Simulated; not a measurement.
Point defect: Cu on a Ti site in Ti3Al

These are results of DFT PBE, scalar-relativistic, plane waves, PAW, not measurements. Run with 420 eV cutoff, 4×4×4 k-mesh, shifted by half a step, Gaussian smearing of 0.10 eV, no spin polarisation.

Host crystal, relaxed:

```
Ti Al
1.0
     5.75534    0.00000    0.00000
    -2.87767    4.98427    0.00000
     0.00000    0.00000    4.65414
Ti Al
6 2
Direct
  0.83021 0.16979 0.25000
  0.66042 0.83021 0.75000
  0.83021 0.66042 0.25000
  0.16979 0.83021 0.75000
  0.33958 0.16979 0.25000
  0.16979 0.33958 0.75000
  0.33333 0.66667 0.25000
  0.66667 0.33333 0.75000
```

Supercell of 24 atoms, rows in host cell vectors: 1 0 1; 0 1 1; -1 -1 1. Atoms relax at the host's cell, keeping the symmetry that the supercell leaves at the site. The cell is small, so energies carry finite-size errors of tenths of an eV. The host is a metal. Atoms are taken from and returned to the elements' standard states.

Defect: Cu on a Ti site at (0.830, 0.170, 0.250) of the host cell.

Task: What is the formation energy of the neutral defect?

Result: 0.59 eV.

Task: Does the neutral defect carry a moment, and how do its surroundings relax?

Result: The neutral run had no spin polarisation, so a moment wasn't tested. The nearest neighbours before are 2 Ti at 2.82 Å, 2 Al at 2.84 Å; after relaxation the atoms near the site are 2 Ti at 2.79 Å, 2 Al at 2.81 Å; the largest move is 0.07 Å.

Timing: 5 of the runs behind this took 1.9 s to 3.1 min of wall time each (median 5.6 s), on 1 to 4 threads of Arm Neoverse V2 (where recorded). Of these: PBE single point, 9.1 s on 4 threads; PBE relaxation, 3.1 min on 4 threads. Each time covers all that its run computed. Some machines were shared, and the program was a development build.
